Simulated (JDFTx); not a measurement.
Crystal: Mg3Sb2.

```
Sb Mg
1.0
     4.58200    0.00000    0.00000
    -2.29100    3.96813    0.00000
     0.00000    0.00000    7.24400
Sb Mg
2 3
Direct
  0.66667 0.33333 0.76500
  0.33333 0.66667 0.23500
  0.00000 0.00000 0.00000
  0.66667 0.33333 0.37000
  0.33333 0.66667 0.63000
```

| Quantity | Value |
| --- | --- |
| Program | JDFTx 1.7.0 (patched build) |
| Task | single point |
| Functional | PBEsol |
| Potentials or basis | PseudoDojo-SR-PBEsol-0.4.1-standard with smoothed tails |
| Cutoff | 1143 eV |
| Density cutoff | 9143 eV |
| k mesh | 7 × 7 × 4 |
| Occupations | fermi-dirac, width 0.05 eV |
| Spin | no spin polarisation |

On this cell: pressure -0.5 GPa; largest force 0.451 eV/Å; band gap on the k mesh 0.35 eV, indirect (least direct gap 1.09 eV).

The same run follows on a disturbed copy (atoms moved at random, drawn with an rms of 0.05 Å):

```
Sb Mg
1.0
     4.58200    0.00000    0.00000
    -2.29100    3.96813    0.00000
     0.00000    0.00000    7.24400
Sb Mg
2 3
Direct
  0.67979 0.34187 0.76064
  0.33517 0.66624 0.23808
  0.99633 0.01243 0.00115
  0.66180 0.32716 0.36887
  0.32705 0.67493 0.63198
```

Problem. What changes?

Solution. The energy moves by +9.0 meV/atom; pressure -0.2 GPa; largest force 0.740 eV/Å; band gap on the k mesh 0.38 eV, indirect (least direct gap 1.12 eV).

Forces in eV/Å, atoms in the order of the input:
```
Sb  -0.354 -0.055  0.647
Sb  -0.070 -0.048 -0.579
Mg   0.033 -0.035 -0.014
Mg   0.043  0.136 -0.174
Mg   0.348  0.004  0.118
```

Stress tensor (GPa, compression positive):
```
-0.53  0.43 -0.30
 0.43 -0.30 -0.04
-0.30 -0.04  0.26
```

Caveats: spin-orbit coupling is left out, which moves the levels of the heavy elements; an odd mesh through Γ misses points on the zone boundary, where band edges often lie.

Cost: of two timed runs behind this (PBEsol single point; inputs of 5 atoms), the shorter took 3.7 min of wall time and the longer 14 min, on one thread of AMD EPYC 9R45 (Zen 5). Launch command: `jdftx -c 1 -i Mg3Sb2.in -o Mg3Sb2.out`. The hosts were shared with other jobs.
